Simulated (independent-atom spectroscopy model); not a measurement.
# YMgGa: neutron scattering length density

Material: YMgGa, density 4.505 g/cm³ (from a cell in the Crystallography Open Database). Computed from tabulated neutron scattering lengths and cross sections; absorption goes as the wavelength, and magnetic scattering is left out.

Input settings:

```yaml
task: "neutron"
elements: ["Y", "Mg", "Ga"]
counts: [1, 1, 1]
density: 4.505   # g/cm^3
wavelength: 4.75   # A
hydrogen: "none present"
```

Wavelength 4.75 Å.

```
Scattering length density                                : 3.03 × 10⁻⁶ Å⁻²
Critical q                                               : 0.0123 Å⁻¹
Absorption coefficient                                   : 0.160 cm⁻¹
Incoherent coefficient                                   : 0.00578 cm⁻¹
N × coherent cross section (no crystal structure)        : 0.265 cm⁻¹
1/e length, absorption and incoherent                    : 60.2 mm
X-ray scattering length density at Cu Kα (rₑNΣf₁, Henke) : 33.7 × 10⁻⁶ Å⁻²
```
